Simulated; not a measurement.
NaMgF₃: do the settings matter for the field gradients?

This input was run with an electronic-structure code:

```yaml
crystal:
  lattice:
    - [3.876, 0.0, 0.0]
    - [0.0, 3.876, 0.0]
    - [0.0, 0.0, 3.876]
  atoms:
    - { symbol: Na, position: [0.0, 0.0, 0.0] }
    - { symbol: Mg, position: [0.5, 0.5, 0.5] }
    - { symbol: F, position: [0.5, 0.5, 0.0] }
    - { symbol: F, position: [0.0, 0.5, 0.5] }
    - { symbol: F, position: [0.5, 0.0, 0.5] }
kpoints:
  mp_grid: { grid: [5, 5, 5] }
scf:
  occupations: { method: fermi_dirac, width: 0.02 }
hamiltonian:
  xc: pbe
  pseudopotentials: { kind: paw }
output:
  forces: true
  stress: true
  populations: true
  efg:
    quadrupole_moments_barn: { Na: 0.104, Mg: 0.1994 }
    contact_densities: true
basis:
  ecutwfc: "18.4 Ry"
```

It converged. Of its output the block on the nuclei alone is shown, without the SCF iterations, energies, forces and stress (one atom of each set):

```
--- PAW observables at the nuclei: V_zz in 10²¹ V/m², potentials from the cell's mean, atoms counted from 1 ---
  atom   1  Na V_zz =    -0.000000   η = 0.0000   by run symmetry: forbidden   C_q = -0.0000 MHz
            electrostatic potential = -975.180811 V   contact ρ = 5903.573161 e/Å³
  atom   2  Mg V_zz =    -0.000000   η = 0.0000   by run symmetry: forbidden   C_q = -0.0000 MHz
            electrostatic potential = -1100.144459 V   contact ρ = 7795.738468 e/Å³
  atom   3  F  V_zz =    +2.593738   η = 0.0000   by run symmetry: allowed
            electrostatic potential = -731.606926 V   contact ρ = 3127.232871 e/Å³
```

**Question.** Can these gradients be trusted, and how do they compare with a run on standard settings?

**Answer.** Not as converged values. Against the standard input the change is `basis.ecutwfc`: not typed → 18.4 Ry. A site carries the number of its first atom; V_zz in 10²¹ V/m².

```json
{"site": "F", "atom": "3", "V_zz standard": "3.05", "η standard": "0.00", "V_zz here": "2.59", "η here": "0.00"}
```

The largest change of V_zz is on F, from 3.05 to 2.59. In per cent, |V_zz| changes by -15 on F (all sites that start above 0.5). Sites without a gradient aren't listed. New warnings: cutoff below recommended. In the changed run the cutoff of 250 eV lies below the one recommended for these PAW files, so its values aren't converged ones.

On the reference run: At this cell the principal stresses reach 5 GPa in size with PBE, which can matter for small gradients. This high-symmetry form of NaMgF3 is unstable when cold, to tilts of the octahedra. The symmetry of the cell holds that distortion back, wholly or in part, and it would change the field gradients, the more the larger the distortion.

Timing: of two timed runs behind this (inputs of 5 atoms), the shorter took 1.8 s of wall time and the longer 2.3 s, on one thread of Arm Neoverse V2. Launch command: `dft run input.yaml --threads 1 --pin off --max-ram 3072MiB --backend cpu --events-out ev --progress --plain --runs-dir out`. The hosts were shared with other jobs. The program was a development build.
